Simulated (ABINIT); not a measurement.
The system is Te2Pd (Merenskyite).

```
CELL_PARAMETERS angstrom
4.03650 0.00000 0.00000
-2.01825 3.49571 0.00000
0.00000 0.00000 5.12620
ATOMIC_POSITIONS crystal
Te 0.66667 0.33333 0.75000
Te 0.33333 0.66667 0.25000
Pd 0.00000 0.00000 0.00000
```

Base run:

| Property | Result |
| --- | --- |
| Program | ABINIT 10.8.3 (patched build) |
| Functional | RPBE |
| Potentials or basis | JTH PAW PBE v2.0 |
| Cutoff | 626 eV |
| k mesh | 8 × 8 × 5 |
| Occupations | fermi-dirac, width 0.05 eV |
| Spin | no spin polarisation |

Its results: band gap on the k mesh none (metal or under the smearing width); pressure 9.8 GPa; largest force 1.159 eV/Å.

The run is repeated on the same cell with these changes: functional from RPBE to WC. What comes out?

Band gap on the k mesh none (metal or under the smearing width); pressure 4.0 GPa; largest force 0.923 eV/Å.

WC binds more tightly than RPBE, so the same cell stands under less pressure.

Caveats: the PAW data sets were made with another functional, which shifts forces and pressure a little; spin-orbit coupling is left out, which moves the levels of the heavy elements; the cell's inner coordinates are idealised or old, which leaves forces on the atoms.

Wall times with 3 atoms in the input: RPBE band structure, 2.6 min; WC band structure, 3.6 min. They ran on one thread of Intel Xeon 6975P-C (Granite Rapids). Launch command: `abinit run.abi > log 2>&1`. This isn't a like-for-like benchmark. The hosts were shared with other jobs.
